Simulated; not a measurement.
# TiTe (P6_3/mmc): reference runs

Aim: a first look at TiTe with PBE, on the cell as given and on a disturbed one.

All numbers are computed with an electronic-structure code; they aren't measurements. Logs are shortened: lines on timing, memory, paths and dates and some standing lists are left out, and cuts for length are marked.

## Step 1: Starting point

Symmetry: P6_3/mmc, No. 194, hexagonal system. The conventional cell has a = 3.842 Å, b = 3.842 Å, c = 6.403 Å, α = 90.00°, β = 90.00°, γ = 120.00°. Te (site symmetry -6m2) is surrounded by 6 Ti at 2.74 Å. Ti (site symmetry -3m) has 6 Te at 2.74 Å as nearest neighbours.

## Step 2: Single point, PBE

input.yaml

```yaml
crystal:
  lattice:
    - [3.842, 0.0, 0.0]
    - [-1.921, 3.3272696013, 0.0]
    - [0.0, 0.0, 6.403]
  atoms:
    - { symbol: Te, position: [0.6666666667, 0.3333333333, 0.75] }
    - { symbol: Te, position: [0.3333333333, 0.6666666667, 0.25] }
    - { symbol: Ti, position: [0.0, 0.0, 0.5] }
    - { symbol: Ti, position: [0.0, 0.0, 0.0] }
hamiltonian:
  xc: pbe
  pseudopotentials: { kind: paw }
kpoints:
  mp_grid: { grid: [8, 8, 4] }
scf:
  occupations: { method: fermi_dirac, width: 0.05 }
output:
  forces: true
  stress: true
  eigenvalues: true
```

Potentials or basis: built-in PAW.

Run with:

```sh
> dft run input.yaml --threads 2 --pin off --max-ram 5120MiB --backend cpu --events-out ev --progress --plain --runs-dir out
```

Log:

```text
Warning: RAYON_NUM_THREADS=2 ignored (pool sized by the plan → 2); use --threads N
Engine: dft, aarch64-unknown-linux-gnu
Pseudopotentials: kind: paw
Pseudopotential: Te, paw, valence charge 16, recommended cutoff 420 eV (normal), Te.paw
Pseudopotential: Ti, paw, valence charge 12, recommended cutoff 420 eV (normal), Ti.paw
Functional definition: PBE
  parameter kappa = 0.804
  parameter beta = 0.06672455060314922
  exchange = pbe_x(kappa = kappa, mu = beta*pi^2/3)
  correlation = pbe_c(beta = beta)
Crystal: 4 atoms, lattice volume = 81.852 Å³
Basis set: ecut = 420 eV, 1617 PW (Γ), exchange–correlation on 54×54×90 points (8 copies of the dense FFT grid, shifted against one another)
Bands: 34, of which v1, the nominal top of the filled ones, is band 28 counted from 1 (27 counted from 0)
Symmetry: 24 space group operations
Space group: P63/mmc (ITA 194), of the structure as read, at distance tolerance 4.3e-5 Å
k-points: 30 of 256
Non-local potential: Te, projectors of the file, l = 0: 2, l = 1: 2, l = 2: 2, l = 3: 2
Non-local potential: Ti, projectors of the file, l = 0: 3, l = 1: 2, l = 2: 3, l = 3: 1
PAW form: soft (Blöchl's): semilocal exchange-correlation on the pseudo side does not see the compensation charge
PAW one-centre angular grid: Te, 590 points (default); XC on 64 Gauss nodes
PAW one-centre angular grid: Ti, 590 points (default); XC on 64 Gauss nodes
Initial density: superposition of atomic densities (neutral atoms: chi_scale 0, normalization atom), corrected by the library's trained network
Initial wavefunctions: pseudopotential atomic-orbital guess
Functional: x = pbe(κ = 0.804, μ = 0.2195149727645171), c = pbe(β = 0.06672455060314922)
SCF iter   1: F=—  HF=-18961.351844 eV  |F-HF|=—  |Δ(HF+E_count)|=         —  Δρ=2.62e-3  dr2=3.88e-3  ethr=1.77e-3  ⟨swp⟩=6.1  Hψ=4223  notcnv=0
preconditioner: auto → Kerker (q_TF=auto, 2.561 Å⁻¹)  [metal: Δε(μ)=0.011 eV  Ē_g=6.332 eV  σ=0.050 eV  W_gap=0.05  n_scr=22 (ndim 8)  ℏωp=18.4 eV  f_vac=0.000  D(μ)=4.31/eV (n_scr^D=36)]
SCF iter   2: F=—  HF=-18961.350277 eV  |F-HF|=—  |Δ(HF+E_count)|=   1.57e-3  Δρ=1.28e-3  dr2=9.34e-4  ethr=6.92e-6  ⟨swp⟩=2.8  Hψ=2033  notcnv=0
SCF iter   3: F=—  HF=-18961.350388 eV  |F-HF|=—  |Δ(HF+E_count)|=   1.12e-4  Δρ=3.15e-4  dr2=7.07e-5  ethr=1.67e-6  ⟨swp⟩=2.0  Hψ=1296  notcnv=0
SCF iter   4: F=—  HF=-18961.350402 eV  |F-HF|=—  |Δ(HF+E_count)|=   1.34e-5  Δρ=1.19e-4  dr2=1.54e-5  ethr=1.26e-7  ⟨swp⟩=2.8  Hψ=1761  notcnv=0
SCF iter   5: F=—  HF=-18961.350403 eV  |F-HF|=—  |Δ(HF+E_count)|=   7.22e-7  Δρ=3.27e-5  dr2=1.49e-6  ethr=2.76e-8  ⟨swp⟩=2.0  Hψ=1238  notcnv=0
SCF iter   6: F=-18961.350402 eV  HF=-18961.350402 eV  |F-HF|=8.91e-10  |Δ(HF+E_count)|=   1.22e-7  Δρ=8.41e-6  dr2=5.17e-8  ethr=1.79e-10  ⟨swp⟩=3.8  Hψ=4448  notcnv=0
SCF 1 converged in 6 iterations: F = -18961.350402 eV  dr2 = 5.17e-8
SCF converged after 6 iterations
Free energy (F): -18961.350402 eV
Harris-Foulkes:  -18961.350402 eV  (|F-HF|=8.91e-10)
Internal energy: -18961.315376 eV  (E = F + TS)
E sigma→0 (E₀):  -18961.332889 eV
Entropy (-TS):   -0.035027 eV (-8.757 meV/atom)
Fermi energy:    14.674742 eV
--- Per-component energies (eV) ---
  E_band       = -671.790546
  E_kinetic    = 916.384162
  E_local      = -3572.941411  (includes V_loc(G=0)·N_el)
  E_nonlocal   = -598.750035
  E_hartree    = 2075.018784
  E_xc         = -447.492613
  E_vxc        = -457.944952  (∫ρ·V_xc dr)
  E_paw        = -11424.605321  (= ΣΔE_a)
  E_vpaw       = -1108.576472  (= ΣTr[D̂ρ^β])
  E_aug_tail   = -0.000174  (compensation charges beyond the density's cutoff)
  E_ewald      = -5908.928768
  E_smearing   = -0.035027  (= −TS)
  E_closure    = 0.000000  (closes the sum)
  Σ components = -18961.350402   (vs F -18961.350402, Δ=0.00e0)
--- Forces (eV/Å), atoms counted from 1 ---
  atom   1  Te     0.00000000    -0.00000000     0.00000000
  atom   2  Te    -0.00000000     0.00000000    -0.00000000
  atom   3  Ti     0.00000000    -0.00000000    -0.00000000
  atom   4  Ti     0.00000000     0.00000000     0.00000000
  max |Σ_I F_I| component: 1.16e-17 eV/Å
--- Stress (GPa, compression-positive) ---
        5.970471       0.000000       0.000000
        0.000000       5.970471       0.000000
        0.000000       0.000000      11.796948
  P = ⅓ Tr σ = 7.9126 GPa (79.126 kbar)
--- Band table (eV; the first three rows and the last of 30) ---
  k-point 0: bands = ["-42.6233", "-42.6092", "-23.0991", "-23.0991", "-23.0980", "-23.0980", "-23.0813", "-23.0813", "-23.0755", "-23.0754", "-23.0754", "-23.0742", "-18.9677", "-18.9677", "-18.9600", "-18.9491", "-18.9491", "-18.7911", "0.6010", "2.3525", "7.5223", "10.9326", "10.9326", "12.9962", "13.5799", "13.7864", "13.7864", "14.0986", "14.0986", "14.2480", "14.2480", "15.6162", "15.6162", "16.9856"]
  k-point 1: bands = ["-42.6212", "-42.6113", "-23.0993", "-23.0993", "-23.0987", "-23.0987", "-23.0799", "-23.0799", "-23.0758", "-23.0758", "-23.0753", "-23.0743", "-18.9650", "-18.9650", "-18.9518", "-18.9518", "-18.9356", "-18.8162", "0.7901", "1.9883", "8.2257", "11.1435", "11.1435", "11.7888", "12.7413", "12.7413", "14.0898", "14.2425", "14.2425", "14.9449", "14.9449", "15.9155", "15.9155", "16.0912"]
  k-point 2: bands = ["-42.6162", "-42.6162", "-23.0994", "-23.0994", "-23.0994", "-23.0994", "-23.0774", "-23.0774", "-23.0774", "-23.0774", "-23.0748", "-23.0748", "-18.9584", "-18.9584", "-18.9584", "-18.9584", "-18.8762", "-18.8762", "1.3127", "1.3127", "9.8733", "9.8733", "11.7623", "11.7623", "11.7623", "11.7623", "14.6204", "14.6204", "14.6204", "14.6204", "14.9577", "14.9577", "17.2263", "17.2263"]
  k-point 29: bands = ["-42.6137", "-42.6137", "-23.1038", "-23.1038", "-23.0998", "-23.0998", "-23.0740", "-23.0740", "-23.0705", "-23.0705", "-23.0691", "-23.0691", "-18.9983", "-18.9983", "-18.9828", "-18.9828", "-18.8568", "-18.8568", "2.5616", "2.5616", "8.5942", "8.5942", "9.7069", "9.7069", "10.8974", "10.8974", "14.2841", "14.2841", "15.2120", "15.2120", "15.7042", "15.7042", "16.1320", "16.1320"]
```

It took 2.2 s on 2 threads of Arm Neoverse V1, shared host; peak memory 0.39 GiB.

What came out:

```
Free energy            : -18961.3504 eV
Pressure               : 7.9 GPa
Band gap on the k mesh : none (metal or under the smearing width)
```

Levels at points of the mesh, in eV from the Fermi level:
```csv
k point,band 26,band 27,band 28,band 29,band 30,band 31
"(0.00, 0.00, 0.00)",-0.89,-0.89,-0.58,-0.58,-0.43,-0.43
"(0.00, 0.00, -0.50)",-2.91,-0.05,-0.05,-0.05,-0.05,0.28
"(0.00, -0.50, 0.00)",-3.05,-1.92,-0.09,0.55,0.69,0.81
"(0.00, -0.50, -0.50)",-3.48,-0.93,-0.93,0.83,0.83,1.07
```

The run has no spin-orbit coupling, so splittings on Te are missing.

## Step 3: Single point, PBE (atoms moved at random, drawn with an rms of 0.05 Å)

input.yaml

```yaml
crystal:
  lattice:
    - [3.842, 0.0, 0.0]
    - [-1.921, 3.3272696013, 0.0]
    - [0.0, 0.0, 6.403]
  atoms:
    - { symbol: Te, position: [0.678048, 0.333316, 0.756429] }
    - { symbol: Te, position: [0.339553, 0.666155, 0.246331] }
    - { symbol: Ti, position: [0.005624, 0.003335, 0.49866] }
    - { symbol: Ti, position: [-0.010231, -0.001929, 0.001304] }
hamiltonian:
  xc: pbe
  pseudopotentials: { kind: paw }
kpoints:
  mp_grid: { grid: [8, 8, 4] }
scf:
  occupations: { method: fermi_dirac, width: 0.05 }
output:
  forces: true
  stress: true
  eigenvalues: true
  write_density: true
  write_potential: true
  elf: true
  volumetric_format: npy
```

Potentials or basis: built-in PAW.

Run with:

```sh
> dft run input.yaml --threads 2 --pin off --max-ram 5120MiB --backend cpu --events-out ev --progress --plain --runs-dir out
```

Log:

```text
Warning: RAYON_NUM_THREADS=2 ignored (pool sized by the plan → 2); use --threads N
[... 9 set-up lines as earlier in the session ...]
Crystal: 4 atoms, lattice volume = 81.852 Å³
Basis set: ecut = 420 eV, 1617 PW (Γ), exchange–correlation on 54×54×90 points (8 copies of the dense FFT grid, shifted against one another)
Bands: 34, of which v1, the nominal top of the filled ones, is band 28 counted from 1 (27 counted from 0)
Symmetry: 1 space group operations
Space group: P1 (ITA 1), of the structure as read, at distance tolerance 4.3e-5 Å
k-points: 132 of 256 (time reversal used)
[... 8 set-up lines as earlier in the session ...]
SCF iter   1: F=—  HF=-18961.311495 eV  |F-HF|=—  |Δ(HF+E_count)|=         —  Δρ=2.64e-3  dr2=3.90e-3  ethr=1.77e-3  ⟨swp⟩=6.1  Hψ=18723  notcnv=0
preconditioner: auto → Kerker (q_TF=auto, 2.561 Å⁻¹)  [metal: Δε(μ)=0.006 eV  Ē_g=6.343 eV  σ=0.050 eV  W_gap=0.03  n_scr=22 (ndim 8)  ℏωp=18.4 eV  f_vac=0.000  D(μ)=4.30/eV (n_scr^D=36)]
SCF iter   2: F=—  HF=-18961.309942 eV  |F-HF|=—  |Δ(HF+E_count)|=   1.55e-3  Δρ=1.31e-3  dr2=1.00e-3  ethr=6.96e-6  ⟨swp⟩=2.9  Hψ=9408  notcnv=0
SCF iter   3: F=—  HF=-18961.310040 eV  |F-HF|=—  |Δ(HF+E_count)|=   9.78e-5  Δρ=3.22e-4  dr2=8.63e-5  ethr=1.79e-6  ⟨swp⟩=2.0  Hψ=5667  notcnv=0
SCF iter   4: F=—  HF=-18961.310030 eV  |F-HF|=—  |Δ(HF+E_count)|=   1.03e-5  Δρ=1.20e-4  dr2=1.90e-5  ethr=1.54e-7  ⟨swp⟩=2.8  Hψ=7734  notcnv=0
SCF iter   5: F=—  HF=-18961.310029 eV  |F-HF|=—  |Δ(HF+E_count)|=   6.93e-7  Δρ=3.43e-5  dr2=1.70e-6  ethr=3.40e-8  ⟨swp⟩=2.0  Hψ=5521  notcnv=0
SCF iter   6: F=-18961.310029 eV  HF=-18961.310029 eV  |F-HF|=2.46e-9  |Δ(HF+E_count)|=   1.62e-7  Δρ=9.15e-6  dr2=6.55e-8  ethr=1.79e-10  ⟨swp⟩=8.0  Hψ=31317  notcnv=0
SCF 1 converged in 6 iterations: F = -18961.310029 eV  dr2 = 6.55e-8
SCF converged after 6 iterations
Free energy (F): -18961.310029 eV
Harris-Foulkes:  -18961.310029 eV  (|F-HF|=2.46e-9)
Internal energy: -18961.275044 eV  (E = F + TS)
E sigma→0 (E₀):  -18961.292536 eV
Entropy (-TS):   -0.034985 eV (-8.746 meV/atom)
Fermi energy:    14.670930 eV
--- Per-component energies (eV) ---
  E_band       = -671.799035
  E_kinetic    = 916.514736
  E_local      = -3577.496385  (includes V_loc(G=0)·N_el)
  E_nonlocal   = -598.729609
  E_hartree    = 2077.247168
  E_xc         = -447.528074
  E_vxc        = -457.990907  (∫ρ·V_xc dr)
  E_paw        = -11424.617165  (= ΣΔE_a)
  E_vpaw       = -1108.590970  (= ΣTr[D̂ρ^β])
  E_aug_tail   = -0.000168  (compensation charges beyond the density's cutoff)
  E_ewald      = -5906.665545
  E_smearing   = -0.034985  (= −TS)
  E_closure    = 0.000000  (closes the sum)
  Σ components = -18961.310029   (vs F -18961.310029, Δ=0.00e0)
--- Forces (eV/Å), atoms counted from 1 ---
  atom   1  Te    -0.43189518     0.04243686    -0.55160179
  atom   2  Te    -0.25018833     0.01045000     0.42400255
  atom   3  Ti     0.05622797    -0.10774487     0.15415443
  atom   4  Ti     0.62586279     0.05485700    -0.02654985
  max |Σ_I F_I| component: 7.25e-6 eV/Å
--- Stress (GPa, compression-positive) ---
        6.227535      -0.312446       0.025125
       -0.312446       6.200976      -0.148415
        0.025125      -0.148415      12.000422
  P = ⅓ Tr σ = 8.1430 GPa (81.430 kbar)
--- Band table (eV; the first three rows and the last of 132) ---
  k-point 0: bands = ["-42.6477", "-42.5838", "-23.1068", "-23.1027", "-23.0957", "-23.0900", "-23.0849", "-23.0844", "-23.0799", "-23.0720", "-23.0710", "-23.0682", "-18.9831", "-18.9822", "-18.9652", "-18.9349", "-18.9338", "-18.7851", "0.5973", "2.3543", "7.5234", "10.9224", "10.9368", "12.9846", "13.5409", "13.7079", "13.7337", "14.1579", "14.1692", "14.2554", "14.2968", "15.6189", "15.6237", "16.9838"]
  k-point 1: bands = ["-42.6473", "-42.5842", "-23.1071", "-23.1029", "-23.0966", "-23.0912", "-23.0836", "-23.0831", "-23.0798", "-23.0720", "-23.0710", "-23.0682", "-18.9822", "-18.9813", "-18.9430", "-18.9358", "-18.9347", "-18.8080", "0.7848", "1.9921", "8.2249", "11.1307", "11.1432", "11.7807", "12.7338", "12.7551", "14.0748", "14.2398", "14.2440", "14.9402", "14.9605", "15.9142", "15.9308", "16.0966"]
  k-point 2: bands = ["-42.6469", "-42.5846", "-23.1074", "-23.1032", "-23.0973", "-23.0920", "-23.0825", "-23.0820", "-23.0798", "-23.0721", "-23.0710", "-23.0682", "-18.9812", "-18.9804", "-18.9369", "-18.9356", "-18.9073", "-18.8442", "1.2358", "1.3884", "9.7900", "9.9504", "11.6526", "11.6662", "11.8496", "11.8828", "14.5782", "14.5918", "14.6335", "14.6619", "14.8865", "15.0306", "17.1038", "17.1438"]
  k-point 131: bands = ["-42.6446", "-42.5823", "-23.1094", "-23.1056", "-23.0990", "-23.0924", "-23.0826", "-23.0750", "-23.0740", "-23.0729", "-23.0628", "-23.0609", "-19.0272", "-18.9901", "-18.9889", "-18.9455", "-18.8906", "-18.8255", "2.4211", "2.4498", "8.0536", "8.1207", "10.8193", "10.8483", "11.1370", "11.2619", "13.7006", "13.7958", "15.4785", "15.5280", "15.7055", "15.7597", "16.3686", "16.5545"]
```

rho_z.tsv:

```text
# z_ang	rho[e/angstrom^3]
# format = dft-planar-average/11
# lattice	3.842000000	0.000000000	0.000000000
# lattice	-1.921000000	3.327269601	0.000000000
# lattice	0.000000000	0.000000000	6.403000000
# sites	4
# site	52	1.964760380	1.109032194	4.843414887
# site	52	0.024878871	2.216477281	1.577257393
# site	22	0.015200873	0.011096444	3.192919980
# site	22	-0.035601893	-0.006418303	0.008349512
0.000000	9.300513e-1
0.142289	8.903903e-1
0.284578	7.686154e-1
0.426867	5.988552e-1
0.569156	4.439459e-1
0.711444	3.559898e-1
[... 37 lines left out ...]
6.118422	7.504504e-1
6.260711	8.800927e-1
```

Run time: 20 s. Hardware: 2 threads of Arm Neoverse V1, shared host; peak memory 0.53 GiB.

What came out:

```
Free energy            : -18961.3100 eV
Pressure               : 8.1 GPa
Largest force          : 0.702 eV/Å
Band gap on the k mesh : none (metal or under the smearing width)
```

Forces in eV/Å, atoms in the order of the input:
```
Te  -0.432  0.042 -0.552
Te  -0.250  0.010  0.424
Ti   0.056 -0.108  0.154
Ti   0.626  0.055 -0.027
```
